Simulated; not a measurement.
## Bands of Ti2Pd

```
Ti Pd
1.0
    -1.54500    1.54500    5.02700
     1.54500   -1.54500    5.02700
     1.54500    1.54500   -5.02700
Ti Pd
2 1
Cartesian
  0.0000 0.0000 3.4184
  0.0000 0.0000 6.6356
  0.0000 0.0000 0.0000
```

Atoms are numbered in the order listed.

The cell is COD entry 1522585, as deposited and not checked against the literature; nothing was relaxed.

Spin polarisation is left out, and whether a magnetic state lies lower isn't shown here.

Level of theory: DFT, PBE, all-electron LAPW, scalar-relativistic.

Numerical set-up: a Γ-centred 16×16×16 k mesh, Fermi–Dirac smearing of 0.05 eV, basis error target 0.5 meV/atom, no spin polarisation.

Points in fractions of the reciprocal vectors of this cell: Γ (0, 0, 0), X (0, 0, 0.5), P (0.25, 0.25, 0.25), N (0, 0.5, 0), M (0.5, 0.5, -0.5), S (0.274, 0.726, -0.274), S0 (-0.274, 0.274, 0.274). The path joins them by straight lines in the order Γ–X–P–N–Γ–M–S–S0–Γ; legs that retrace an earlier one aren't tabulated. Energies are in eV from the Fermi level.

Problem. Metal or insulator at this level of theory?

Solution. No gap opens: metallic or semimetallic.

Problem. Tabulate bands 23 to 29, counted from the lowest band of the run, along the path.

Solution. 
| k (1/Å) | point | band 23 | band 24 | band 25 | band 26 | band 27 | band 28 | band 29 |
| --- | --- | --- | --- | --- | --- | --- | --- | --- |
| 0.00 | Γ | -2.87 | -2.58 | -1.44 | 0.86 | 1.09 | 1.21 | 1.21 |
| 0.36 |  | -3.17 | -1.90 | -1.13 | 0.08 | 0.82 | 1.05 | 1.22 |
| 0.72 |  | -3.64 | -1.12 | -0.79 | -0.71 | 0.82 | 1.06 | 1.10 |
| 1.08 |  | -2.32 | -1.43 | -0.70 | -0.65 | 0.12 | 0.62 | 1.81 |
| 1.44 | X | -1.83 | -1.52 | -0.71 | -0.69 | -0.68 | 1.19 | 2.01 |
| 1.52 |  | -1.83 | -1.51 | -0.89 | -0.69 | -0.47 | 1.10 | 2.02 |
| 1.59 |  | -1.81 | -1.47 | -1.06 | -0.69 | -0.23 | 0.89 | 2.05 |
| 1.67 |  | -1.80 | -1.41 | -1.20 | -0.69 | 0.04 | 0.61 | 2.08 |
| 1.75 | P | -1.79 | -1.32 | -1.32 | -0.69 | 0.32 | 0.32 | 2.09 |
| 2.00 |  | -1.71 | -1.24 | -1.14 | -0.67 | -0.17 | 0.51 | 1.89 |
| 2.26 |  | -1.78 | -1.16 | -0.84 | -0.64 | -0.61 | 0.61 | 1.33 |
| 2.51 |  | -2.49 | -1.03 | -0.68 | -0.53 | 0.10 | 0.54 | 0.86 |
| 2.77 | N | -2.94 | -0.94 | -0.56 | -0.45 | 0.48 | 0.55 | 0.93 |
| 3.03 |  | -3.40 | -1.11 | -0.80 | -0.26 | 0.60 | 0.70 | 1.00 |
| 3.30 |  | -3.31 | -1.63 | -0.91 | -0.17 | 0.87 | 0.91 | 0.92 |
| 3.56 |  | -3.02 | -2.24 | -1.25 | 0.41 | 1.02 | 1.04 | 1.17 |
| 3.83 | Γ | -2.87 | -2.58 | -1.44 | 0.86 | 1.09 | 1.21 | 1.21 |
| 3.99 |  | -2.87 | -2.79 | -1.36 | 0.72 | 1.02 | 1.03 | 1.03 |
| 4.14 |  | -3.27 | -2.86 | -1.14 | 0.52 | 0.79 | 0.79 | 0.82 |
| 4.30 |  | -3.28 | -2.85 | -0.87 | 0.41 | 0.56 | 0.63 | 0.63 |
| 4.46 | M | -3.29 | -2.85 | -0.73 | 0.37 | 0.43 | 0.58 | 0.58 |
| 4.69 |  | -3.18 | -3.00 | -0.76 | 0.34 | 0.59 | 0.68 | 0.76 |
| 4.92 |  | -3.33 | -2.70 | -0.77 | 0.27 | 0.81 | 0.86 | 1.09 |
| 5.15 |  | -3.44 | -1.86 | -0.66 | 0.06 | 0.67 | 0.75 | 1.00 |
| 5.38 | S | -2.71 | -1.13 | -0.63 | -0.32 | 0.33 | 0.68 | 0.82 |
| 5.54 |  | -2.80 | -1.01 | -0.60 | -0.41 | 0.48 | 0.56 | 0.83 |
| 5.70 |  | -2.94 | -0.94 | -0.56 | -0.45 | 0.48 | 0.55 | 0.93 |
| 5.87 |  | -2.80 | -1.01 | -0.60 | -0.41 | 0.48 | 0.56 | 0.83 |
| 6.03 | S0 | -2.71 | -1.13 | -0.63 | -0.32 | 0.33 | 0.68 | 0.82 |
| 6.31 |  | -3.04 | -0.95 | -0.89 | -0.26 | 0.33 | 0.54 | 0.91 |
| 6.59 |  | -3.32 | -1.29 | -0.88 | -0.44 | 0.75 | 0.83 | 0.90 |
| 6.86 |  | -3.04 | -2.14 | -1.23 | 0.34 | 1.02 | 1.03 | 1.19 |
| 7.14 | Γ | -2.87 | -2.58 | -1.44 | 0.86 | 1.09 | 1.21 | 1.21 |

Cost: the run behind this (3 atoms in its input) needed 2.4 min (wall time) on one thread (processor not recorded). The command was `dft run input.yaml --threads 1 --pin off --max-ram 3072MiB --backend cpu --events-out ev --progress --plain --runs-dir out`. The program was a development build.
